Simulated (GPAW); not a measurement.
# GaP (P6_3mc) in GPAW: convergence with convergence criteria

Aim: find how far convergence criteria must go before the results for GaP settle, at RPBE. This setting moves, with any that are tied to it; all else stays.

All numbers are computed with GPAW 26.7.0; they aren't measurements. Logs are shortened: lines on timing, memory, paths and dates and some standing lists are left out, and cuts for length are marked. The log counts tension as positive stress, the text compression.

## 1. The crystal as given

It takes space group P6_3mc (No. 186, hexagonal). The conventional cell has a = 3.842 Å, b = 3.842 Å, c = 6.333 Å, α = 90.00°, β = 90.00°, γ = 120.00°. Ga (site symmetry 3m) has 4 P at 2.36 to 2.37 Å as nearest neighbours. Around P (site symmetry 3m) lie 4 Ga at 2.36 to 2.37 Å.

Measurements of this composition are mostly on another form, of space group No. 216.

## 2. With convergence criteria density=0.001 energy=0.01 eigenstates=0.0001

File run.py:

```python
from ase.dft.bandgap import bandgap
from ase.io import read, write
from ase.units import GPa
from gpaw import GPAW, PW

atoms = read('GaP.xyz')

calc = GPAW(mode=PW(600),
            xc='RPBE',
            kpts={'size': (6, 6, 3), 'gamma': True},
            occupations={'name': 'fermi-dirac', 'width': 0.05},
            nbands=18,
            convergence={'density': 0.001, 'energy': 0.01, 'eigenstates': 0.0001},
            maxiter=100,
            txt='gpaw.txt')
atoms.calc = calc
energy = atoms.get_potential_energy()
forces = atoms.get_forces()
stress = atoms.get_stress()
calc.write('gs.gpw')
write('result.traj', atoms)
print(f'Energy: {energy:.6f} eV')
print('Forces (eV/A):')
print(forces.round(4))
print('Stress (GPa):', (stress / GPa).round(3))
print('Fermi level:', round(calc.get_fermi_level(), 4), 'eV')
print(f'Gap: {bandgap(calc)[0]:.4f} eV, direct: {bandgap(calc, direct=True)[0]:.4f} eV')
```

File GaP.xyz:

```xyz
4
Lattice="3.8417188846 0.0000000000 0.0000000000 -1.9208594423 3.3270261483 0.0000000000 0.0000000000 0.0000000000 6.3329327300" Properties=species:S:1:pos:R:3 pbc="T T T"
Ga    -0.0000000002      2.2180174323      0.0003450815
Ga     1.9208594425      1.1090087160      3.1668114465
P     -0.0000000002      2.2180174323      2.3681717595
P      1.9208594425      1.1090087160      5.5346381245
```

Potentials or basis: the program's PAW data sets (release 1.2.1) made for this functional, pw.

Command:

```bash
> OMP_NUM_THREADS=1 python run.py
```

Wall time 9.6 s (1 thread of Arm Neoverse V2, shared host); peak memory 0.17 GiB.

What came out:

```yaml
Free_energy: -16.6366 eV
Pressure: 6.7 GPa
Largest_force: 0.028 eV/Å
Band_gap_on_the_k_mesh: 1.50 eV, direct
```

## 3. With convergence criteria default

Changes to run.py since step 2:

```diff
@@ -12,3 +12,2 @@
             nbands=18,
-            convergence={'density': 0.001, 'energy': 0.01, 'eigenstates': 0.0001},
             maxiter=100,
```

GaP.xyz is that of step 2.

Potentials or basis: the program's PAW data sets (release 1.2.1) made for this functional, pw.

Command:

```bash
> OMP_NUM_THREADS=1 python run.py
```

Wall time 13 s (1 thread of Arm Neoverse V2, shared host); peak memory 0.17 GiB.

Results (log left out):

```
Free energy            : -16.6366 eV
Pressure               : 6.7 GPa
Largest force          : 0.017 eV/Å
Band gap on the k mesh : 1.50 eV, direct
```

## 4. With convergence criteria density=1e-05 energy=1e-05

Changes to run.py since step 3:

```diff
@@ -12,2 +12,3 @@
             nbands=18,
+            convergence={'density': 1e-05, 'energy': 1e-05},
             maxiter=100,
```

GaP.xyz is that of step 3.

Command:

```bash
> OMP_NUM_THREADS=1 python run.py
```

It took 14 s on 1 thread of Arm Neoverse V2, shared host; peak memory 0.17 GiB.

Results (log left out):

| Quantity | Value |
| --- | --- |
| Free energy | -16.6366 eV |
| Pressure | 6.7 GPa |
| Largest force | 0.017 eV/Å |
| Band gap on the k mesh | 1.50 eV, direct |

## 5. With convergence criteria density=1e-05 forces=0.0001

Changes to run.py since step 4:

```diff
@@ -12,3 +12,3 @@
             nbands=18,
-            convergence={'density': 1e-05, 'energy': 1e-05},
+            convergence={'density': 1e-05, 'forces': 0.0001},
             maxiter=100,
```

GaP.xyz is that of step 4.

Command:

```bash
> OMP_NUM_THREADS=1 python run.py
```

Wall time 16 s (1 thread of Arm Neoverse V2, shared host); peak memory 0.17 GiB.

The run converged. Its results:

```
Free energy            : -16.6366 eV
Pressure               : 6.7 GPa
Largest force          : 0.017 eV/Å
Band gap on the k mesh : 1.50 eV, direct
```

## 6. With convergence criteria density=1e-06 energy=1e-06 eigenstates=1e-10

Changes to run.py since step 5:

```diff
@@ -12,3 +12,3 @@
             nbands=18,
-            convergence={'density': 1e-05, 'forces': 0.0001},
+            convergence={'density': 1e-06, 'energy': 1e-06, 'eigenstates': 1e-10},
             maxiter=100,
```

GaP.xyz is that of step 5.

Potentials or basis: the program's PAW data sets (release 1.2.1) made for this functional, pw.

Command:

```bash
> OMP_NUM_THREADS=1 python run.py
```

gpaw.txt:

```text
__  _  _
 | _ |_)|_||  |
 |__||  | ||/\| - 26.7.0

Input parameters:
  mode=PW(ecut=600.0),
  convergence={'density': 1e-06, 'energy': 1e-06, 'eigenstates': 1e-10},
  kpts=MonkhorstPack(size=(6, 6, 3), gamma=True),
  maxiter=100,
  nbands=18,
  occupations=Occupations(name='fermi-dirac', width=0.05),
  xc=XC(name='RPBE')

Diagonalizing LCAO Hamiltonian
Converting LCAO to pw mode

            P

            Ga
        P

        Ga

Atoms  # Å, Bohr magnetons
|   | symbol |         x |        y |        z |    initial magnetic moments |
|---|--------|-----------|----------|----------|-----------------------------|
| 0 |     Ga | -0.000000 | 2.218017 | 0.000345 | ( 0.0000,  0.0000,  0.0000) |
| 1 |     Ga |  1.920859 | 1.109009 | 3.166811 | ( 0.0000,  0.0000,  0.0000) |
| 2 |      P | -0.000000 | 2.218017 | 2.368172 | ( 0.0000,  0.0000,  0.0000) |
| 3 |      P |  1.920859 | 1.109009 | 5.534638 | ( 0.0000,  0.0000,  0.0000) |

Unit cell  # Å
| periodic |         x |        y |        z |  lengths |     angles |
|----------|-----------|----------|----------|----------|------------|
|      yes |  3.841719 | 0.000000 | 0.000000 | 3.841719 |  90.000000 |
|      yes | -1.920859 | 3.327026 | 0.000000 | 3.841719 |  90.000000 |
|      yes |  0.000000 | 0.000000 | 6.332933 | 6.332933 | 120.000000 |

Number of symmetries: 6
Symmetry operations  # r_c * U_cc + t_c -> r_c
|   | kind |            matrix            |
|---|------|------------------------------|
| 0 |  σ   |  1, 1, 0,  0,-1, 0,  0, 0, 1 |
| 1 |  E   |  1, 0, 0,  0, 1, 0,  0, 0, 1 |
| 2 |  C3  |  0, 1, 0, -1,-1, 0,  0, 0, 1 |
| 3 |  σ   |  0,-1, 0, -1, 0, 0,  0, 0, 1 |
| 4 |  σ   | -1, 0, 0,  1, 1, 0,  0, 0, 1 |
| 5 |  C3  | -1,-1, 0,  1, 0, 0,  0, 0, 1 |

BZ-sampling:
  Number of BZ points: 108
  Number of IBZ points: 17

  Monkhorst-Pack size: [6, 6, 3]
  Monkhorst-Pack shift: [0.08333333333333333, 0.08333333333333333, 0.0]

K-points  # in reciprocal-cell coordinates
|     |                                coordinates |     weight |
|-----|--------------------------------------------|------------|
|   0 | (  0.00000000,   0.00000000,   0.00000000) | 0.00925926 |
|   1 | (  0.00000000,   0.00000000,   0.33333333) | 0.01851852 |
|   2 | (  0.16666667,   0.00000000,  -0.33333333) | 0.05555556 |
|   3 | (  0.16666667,   0.00000000,   0.00000000) | 0.05555556 |
|   4 | (  0.16666667,   0.00000000,   0.33333333) | 0.05555556 |
|   5 | (  0.33333333,  -0.16666667,   0.00000000) | 0.05555556 |
|   6 | (  0.33333333,  -0.16666667,   0.33333333) | 0.11111111 |
|   7 | (  0.33333333,   0.00000000,  -0.33333333) | 0.05555556 |
|   8 | (  0.33333333,   0.00000000,   0.00000000) | 0.05555556 |
|   9 | (  0.33333333,   0.00000000,   0.33333333) | 0.05555556 |
| ... |                                            |            |
|  16 | (  0.50000000,   0.50000000,   0.33333333) | 0.05555556 |

Plane wave coefficients: 2743
Cutoff: 600.0 eV

Spin-components: 1 (collinear spins)
Bands:           18
Projectors:      20
Spin-degeneracy: 2
Datatype:        complex128

Parallelization:
  kpt:    1
  domain: 1
  band:   1

Density:
  Valence electrons: 16.0
  Components: 1
  Grid points: [24 24 36]
  Charge: 0.0  # |e|

Potential:
  Grid points: [24 24 36]

species:
  Ga:
    name:    Gallium
    Z:       31.0
    valence: 3
    core:    28
    charge:  0.0  # [|e|]
    compensation charges:
      type: gauss
      rc: 0.37  # [Å]
      lmax: 2
    cutoffs:
      filter: 2.06  # [Å]
      core: 4.17  # [Å]
    projectors
    | kind |    occ | energy [eV] | rcut [Å] |
    |------|--------|-------------|----------|
    |   4s |  2.000 |      -8.878 |    1.164 |
    |   4p |  1.000 |      -2.543 |    1.164 |
    |    s |        |      18.334 |    1.164 |
    |    p |        |      24.668 |    1.164 |
    |    d |        |       0.000 |    1.164 |

    Using partial waves for Ga as LCAO basis

  P:
    name:    Phosphorus
    Z:       15.0
    valence: 5
    core:    10
    charge:  0.0  # [|e|]
    compensation charges:
      type: gauss
      rc: 0.30  # [Å]
      lmax: 2
    cutoffs:
      filter: 1.69  # [Å]
      core: 1.81  # [Å]
    projectors
    | kind |    occ | energy [eV] | rcut [Å] |
    |------|--------|-------------|----------|
    |   3s |  2.000 |     -13.955 |    0.953 |
    |   3p |  3.000 |      -5.495 |    0.953 |
    |    s |        |      13.257 |    0.953 |
    |    p |        |      21.717 |    0.953 |
    |    d |        |       0.000 |    0.953 |

    Using partial waves for P as LCAO basis

Reference energy: -124394.221937  # eV

eigensolver:
  PPCG
  Converge bands: occupied
  niter=2

density mixing:
  MSR1-Mixer
  Pratt-step length: 0.05
  Maximum mixing coefficient: 0.75
  Old densities: 10
  SVD Regularization: 0.005
  Good broyden scale: 1.0
  Trust region scale: 1.0
  Backstep threshold: 4.0
  History deletion threshold: 6.0
  Fourier metric: weight=20.0, sigma=0.015

occupation numbers:
  Fermi-Dirac:
    width: 0.0500  # eV

poisson solver:
  ecut: 4800.0  # eV

xc functional:
  name: RPBE with 2 nearest neighbor stencil

convergence criteria:
- Maximum integral of absolute [dens]ity change: 1e-06 electrons / valence electron
- Maximum [total energy] change in last 3 cyles: 1e-06 eV / valence electron
- Maximum integral of absolute [eigenst]ate change: 1e-10 eV^2 / valence electron
maximum number of iterations: 100

SCF iterations
|iter     | |      energy | eigst |  dens |
|---------|-|-------------|-------|-------|
|iter:   1| |  -16.970114 | -0.29 |       |
|iter:   2| |  -16.902876 | -2.26 | -0.83 |
|iter:   3| |  -16.626417 | -1.74 | -0.86 |
|iter:   4| |  -16.634869 | -3.20 | -1.49 |
|iter:   5| |  -16.636483 | -4.11 | -1.99 |
|iter:   6| |  -16.636601 | -5.30 | -2.74 |
|iter:   7| |  -16.636603 | -6.60 | -3.62 |
|iter:   8| |  -16.636602c| -7.39 | -3.88 |
|iter:   9| |  -16.636602c| -8.84 | -4.41 |
|iter:  10| |  -16.636602c| -9.98 | -5.19 |
|iter:  11| |  -16.636602c|-10.95c| -5.70 |
|iter:  12| |  -16.636602c|-10.45c| -6.17c|

Converged in 12 steps
Energy contributions relative to reference atoms: (reference = -124394.221937)

Energy contributions:
  Kinetic:          49.816400
  Coulomb:         -43.373864
  Zero:              0.023222
  External:          0.000000
  Xc:              -23.102360
  Entropy:          -0.000000
  Spinorbit:         0.000000
  ----------------------------
  Free energy:     -16.636602
  Extrapolated:    -16.636602

dipole moment: (-0.000027, -0.000046, -12.641191)  # |e|*Ang

Fermi level: 5.915
Eigenvalues  # (at kpt = [0.000, 0.000, 0.000])
| band index |      eig [eV] | occ [0-2] |
|------------|---------------|-----------|
|          0 |        -7.393 |     2.000 |
|          1 |        -5.492 |     2.000 |
|          2 |        -1.517 |     2.000 |
|          3 |         3.922 |     2.000 |
|          4 |         3.922 |     2.000 |
|          5 |         4.975 |     2.000 |
[... 8 lines left out ...]
|         14 |        10.733 |     0.000 |
|         15 |        13.072 |     0.000 |
|        ... |               |           |
|         17 |        13.856 |     0.000 |

Gap: 1.504 eV
Transition (v -> c):
  (s=0, k=0, n=7, [0.00, 0.00, 0.00]) -> (s=0, k=0, n=8, [0.00, 0.00, 0.00])
No difference between direct/indirect transitions

Forces  # eV/Ang
|        x |       y |        z |
|----------|---------|----------|
|  0.00000 | 0.00000 |  0.01700 |  # Ga   0
| -0.00000 | 0.00000 |  0.01700 |  # Ga   1
|  0.00000 | 0.00000 | -0.01700 |  # P    2
| -0.00000 | 0.00000 | -0.01700 |  # P    3

Stress tensor  # eV/Ang^3
|         x |         y |         z |
|-----------|-----------|-----------|
| -0.042304 | -0.000000 | -0.000000 |
| -0.000000 | -0.042304 | -0.000000 |
| -0.000000 | -0.000000 | -0.041147 |

# Writing to gs.gpw (mode='')
```

It took 18 s on 1 thread of Arm Neoverse V2, shared host; peak memory 0.17 GiB.

Results:

| Property | Result |
| --- | --- |
| Free energy | -16.6366 eV |
| Pressure | 6.7 GPa |
| Largest force | 0.017 eV/Å |
| Band gap on the k mesh | 1.50 eV, direct |

## 7. Result

```csv
convergence criteria,"energy less the tightest run, at zero smearing (meV/atom)",largest force (eV/Å),SCF cycles,CPU time (s),peak memory (GiB)
density=0.001 energy=0.01 eigenstates=0.0001,0.00,0.028,7,9.6,0.17
default,0.00,0.017,9,13,0.17
density=1e-05 energy=1e-05,0.00,0.017,10,14,0.17
density=1e-05 forces=0.0001,0.00,0.017,11,16,0.17
density=1e-06 energy=1e-06 eigenstates=1e-10,0.00,0.017,12,18,0.17
```

Against the tightest run, the energy stays within 1 meV/atom from density=0.001 energy=0.01 eigenstates=0.0001 on; the largest force stays within 0.005 eV/Å from default on. The tightest run that finished is the yardstick and may itself not be fully converged.

Caveats: an odd mesh through Γ misses points on the zone boundary, where band edges often lie.
